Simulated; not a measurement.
## Trial inputs on YRh

All trials start from this input:

```yaml
crystal:
  lattice:
    - [3.407, 0.0, 0.0]
    - [0.0, 3.407, 0.0]
    - [0.0, 0.0, 3.407]
  atoms:
    - { symbol: "Y", position: [0.5, 0.5, 0.5] }
    - { symbol: Rh, position: [0.0, 0.0, 0.0] }
basis:
  ecutwfc: 420
kpoints:
  mp_grid: { grid: [4, 4, 4] }
hamiltonian:
  xc: pbe
scf:
  occupations: { method: gaussian, width: 0.1 }
output:
  forces: true
  stress: true
  eigenvalues: true
```

Command:

```bash
dft run input.yaml --threads 1 --pin off --max-ram 1331MiB --backend cpu --events-out ev --progress --plain --runs-dir out
```

The run converges in 6 SCF iterations on 10 irreducible k-points: pressure 4.60 GPa, no gap.

Settings here are deliberately varied, not converged. Each trial's input is given as a difference from the reference's; energies are extrapolated to zero smearing where there is one, and pressure is positive in compression. Charged cells sit in a uniform background, and their pressures hang on that convention.

Problem. Trial 1:

```diff
+total_charge: -2
 basis:
+  ecutrho_ratio: 6
 kpoints:
-  mp_grid: { grid: [4, 4, 4] }
+  mp_grid: { grid: [2, 2, 2] }
 hamiltonian:
-  xc: pbe
+  xc: lda
 scf:
+  n_extra_bands: 30
+  convergence: { dr2_threshold: "1e-12 eV" }
```

What happens?

Solution. The run converges in 11 SCF iterations on 4 irreducible k-points: pressure -43.88 GPa (with the neutralising background of the charged cell), no gap.

Wall times with 2 atoms in the input: PBE single point, 2.1 s; LDA single point, 2.5 s. They ran on one thread (processor not recorded). The times give a sense of scale, and aren't a controlled comparison. The program was a development build.
